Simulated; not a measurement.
## SnPbSe$_{2}$ under several functionals and dispersion corrections (calculated)

Starting cell:

```cif
data_structure
_symmetry_space_group_name_H-M 'P 1'
_symmetry_Int_Tables_number 1
_cell_length_a 7.4755
_cell_length_b 7.4755
_cell_length_c 7.4755
_cell_angle_alpha 33.537
_cell_angle_beta 33.537
_cell_angle_gamma 33.537
_cell_volume 113.57
loop_
_atom_site_label
_atom_site_type_symbol
_atom_site_fract_x
_atom_site_fract_y
_atom_site_fract_z
_atom_site_occupancy
Pb1 Pb 0.00000 0.00000 0.00000 1
Se1 Se 0.75279 0.75279 0.75279 1
Se2 Se 0.24721 0.24721 0.24721 1
Sn1 Sn 0.50000 0.50000 0.50000 1
```

Plane waves and PAW, scalar-relativistic (no spin–orbit coupling), 6×6×6 k-mesh. No spin polarisation. In the setting of the table the starting cell (space group R-3m) has 7.475 × 7.475 × 7.475 Å, angles 33.5 / 33.5 / 33.5°. Each functional was followed to zero pressure with shape and atoms relaxed, then fitted over four more volumes within ±4 % of it.

Question: What cell, stiffness and gap does each give?

Answer: 
```
     functional  V0 (Å³/atom)                                                 cell  B0 (GPa)  B′ from the pressures  gap on the mesh  cutoff (eV)
         PBEsol         27.26  7.379 × 7.379 × 7.379 Å, angles 33.5 / 33.5 / 33.5°        55                    4.4          0.31 eV          420
  BLYP + D3(BJ)         28.21  7.459 × 7.459 × 7.459 Å, angles 33.5 / 33.5 / 33.5°        47                      –          0.03 eV          420
revPBE + D3(BJ)         27.30  7.378 × 7.378 × 7.378 Å, angles 33.5 / 33.5 / 33.5°        53                    5.0          0.19 eV          420
```

The volumes span 3.5 %, from PBEsol to BLYP + D3(BJ), and the stiffness falls as the cell grows. B′ is left blank where a third-order fit to these five points leaves it in doubt. Of 5 runs of this kind 2 are left out: 2 are in doubt (a loose fit, a gap or moment that comes and goes along the fit, no cell at zero pressure, a state that may not be the lowest or a known fault).

Caveats: a switch of the dispersion coefficients is near (BLYP + D3(BJ), revPBE + D3(BJ)); gaps at these levels are rough, and mostly too small; the structure was taken from the Materials Project database, whose cells are computed, and wasn't matched to a measured crystal.

Points behind the fit for PBEsol:

| V (Å³/atom) | E − Emin (meV/atom) | P (GPa) |
| --- | --- | --- |
| 26.177 | 7.96 | 2.43 |
| 26.722 | 1.91 | 1.15 |
| 27.268 | 0.00 | -0.01 |
| 27.813 | 1.83 | -1.05 |
| 28.358 | 7.01 | -1.98 |

Time and hardware: 18 of the runs behind this (inputs of 4 atoms) took 3.4 to 8.1 s of wall time each (median 4.2 s), on 4 threads of Arm Neoverse V2. Launch command: `dft run input.yaml --threads 4 --pin off --max-ram 8192MiB --backend cpu --events-out ev --progress --plain --runs-dir out`. The hosts were shared, so the times are rough. The program was a development build.
